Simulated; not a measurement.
Ca₂Sn (Pnma) by several functionals

All numbers come from a PAW code. Calculated for a static, non-magnetic cell.

Structure: Ca₂Sn (Pnma) from a database of computed structures, at its r2SCAN minimum. The symmetry is Pnma (No. 62, orthorhombic); conventional cell a = 7.909 Å, b = 5.080 Å, c = 9.520 Å, 31.88 Å³ an atom. Around Ca lie 4 Sn at 3.14–3.24 Å and 8 Ca at 3.72–3.84 Å; around Ca lie 5 Sn at 3.32–3.70 Å and 6 Ca at 3.72–3.84 Å; around Sn lie 9 Ca at 3.14–3.70 Å.

```
Ca Sn
1.0
     7.90944    0.00000    0.00000
     0.00000    5.08001    0.00000
     0.00000    0.00000    9.52041
Ca Sn
8 4
Direct
  0.84186 0.75000 0.42831
  0.15814 0.25000 0.57169
  0.34186 0.75000 0.07169
  0.65814 0.25000 0.92831
  0.97899 0.75000 0.81553
  0.02101 0.25000 0.18447
  0.47899 0.75000 0.68447
  0.52101 0.25000 0.31553
  0.24937 0.75000 0.39301
  0.75063 0.25000 0.60699
  0.74937 0.75000 0.10699
  0.25063 0.25000 0.89301
```

Relaxed lattice by functional, symmetry kept:
```csv
functional,k mesh,a (Å),b (Å),c (Å),volume (Å³/atom)
PBE,4×4×4,7.647,5.188,9.582,31.68
r2SCAN,4×4×4,7.909,5.080,9.520,31.88
```

Band edges at fixed r2SCAN geometry:
```json
{"level": "PBE", "k mesh": "4×6×4", "gap (eV)": "0.05", "kind": "direct", "edges": "Γ", "least direct gap (eV)": "0.05"}
{"level": "PBE+SOC", "k mesh": "4×6×4", "gap (eV)": "0.03", "kind": "direct", "edges": "Γ", "least direct gap (eV)": "0.03"}
{"level": "r2SCAN", "k mesh": "4×6×4", "gap (eV)": "0.28", "kind": "direct", "edges": "Γ", "least direct gap (eV)": "0.28"}
{"level": "HSE06", "k mesh": "2×4×2", "gap (eV)": "0.37", "kind": "direct", "edges": "Γ", "least direct gap (eV)": "0.37"}
```
All runs use a smearing of 0.02 eV.
Wave cutoffs: 420 eV, 500 eV (r2SCAN). Gaps under 0.1 eV (PBE, PBE+SOC) can't be told from a closed one: the bands may be in normal order or already inverted, which a gap's size doesn't show.

The HSE06 gap is direct at Γ: 0.37 eV. Spin-orbit coupling changes the PBE gap by -0.01 eV, to 0.03 eV. With so small a gap spin-orbit coupling can invert the bands, which the size of the gap doesn't show: the edges may have crossed and parted again.

Among these functionals the gap stays direct.

Only the levels marked +SOC include spin-orbit coupling.

The meshes of the hybrids are coarse, so their gaps aren't converged to the digits shown.

Time and hardware: 6 timed runs behind this (inputs of 12 atoms) took 8.2 to 82 s of wall time each (median 37 s), on one NVIDIA H100 GPU, with 2 threads of AMD EPYC 7R13 (Zen 3). Among them: r2SCAN single point, 8.2 s; PBE band structure, 8.6 s; PBE relaxation, 52 s; r2SCAN relaxation, 58 s; HSE06 single point, 82 s. This isn't a like-for-like benchmark. The hosts were shared, so the times are rough. The program was a development build.
